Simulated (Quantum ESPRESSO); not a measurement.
TaRu in Quantum ESPRESSO: convergence with SCF threshold

Input of the first run (SCF threshold 0.001 Ry); the others differ in this setting and in those tied to it:

The input pw.in:

```
&CONTROL
  calculation = 'scf'
  prefix = 'pwscf'
  outdir = './tmp'
  pseudo_dir = './pseudo'
  tprnfor = .true.
  tstress = .true.
  disk_io = 'nowf'
/
&SYSTEM
  ibrav = 0
  nat = 2
  ntyp = 2
  ecutwfc = 84
  nbnd = 22
  occupations = 'smearing'
  smearing = 'mv'
  degauss = 0.00367493
/
&ELECTRONS
  conv_thr = 0.001
  electron_maxstep = 120
  mixing_beta = 0.5
/
ATOMIC_SPECIES
Ta   180.9479 Ta.upf
Ru   101.0700 Ru.upf
CELL_PARAMETERS angstrom
   3.0530000000    0.0000000000    0.0000000000
   0.0000000000    3.0530000000    0.0000000000
   0.0000000000    0.0000000000    3.3890000000
ATOMIC_POSITIONS crystal
Ta     0.4285560000    0.4526630000    0.5116390000
Ru    -0.0210180000    0.0089580000   -0.0023830000
K_POINTS automatic
6 6 6 0 0 0
```

Potentials or basis: PseudoDojo 0.5 SR PBE standard.

Run with:

```bash
$ OMP_NUM_THREADS=1 pw.x -in pw.in > pw.out
```

The cell isn't the ideal one: atoms moved at random, drawn with an rms of 0.15 Å.

Hardware: 1 thread of Arm Neoverse V1, with other jobs on the host.

**Question.** The values tried are 0.001 Ry, 0.0001 Ry, 1e-05 Ry, 1e-06 Ry, 1e-07 Ry, 1e-08 Ry, 1e-10 Ry, 1e-12 Ry, loosest first. From which on does the pressure stay within 0.1 GPa of the tightest run that finished?

**Answer.** From 1e-05 Ry on.

| SCF threshold | energy less the tightest run, at zero smearing (meV/atom) | pressure (GPa) | largest force (eV/Å) | SCF cycles | CPU time (s) | peak memory (GiB) |
| --- | --- | --- | --- | --- | --- | --- |
| 0.001 Ry | 0.42 | 7.03 | 1.317 | 4 | 44 | 0.16 |
| 0.0001 Ry | 0.04 | 8.23 | 1.344 | 5 | 54 | 0.16 |
| 1e-05 Ry | 0.00 | 7.15 | 1.349 | 6 | 63 | 0.16 |
| 1e-06 Ry | 0.00 | 7.15 | 1.349 | 6 | 62 | 0.16 |
| 1e-07 Ry | 0.00 | 7.11 | 1.348 | 7 | 71 | 0.16 |
| 1e-08 Ry | 0.00 | 7.15 | 1.347 | 8 | 79 | 0.16 |
| 1e-10 Ry | 0.00 | 7.15 | 1.347 | 9 | 87 | 0.16 |
| 1e-12 Ry | 0.00 | 7.15 | 1.347 | 11 | 100 | 0.16 |

Against the tightest run, the energy stays within 1 meV/atom from 0.001 Ry on; the largest force stays within 0.005 eV/Å from 0.0001 Ry on. The tightest run that finished is the yardstick and may itself not be fully converged.

Caveat, for the tightest run too: the k mesh is coarse. The run has no spin-orbit coupling, so splittings on Ta are missing.

The version of Quantum ESPRESSO was 7.5.
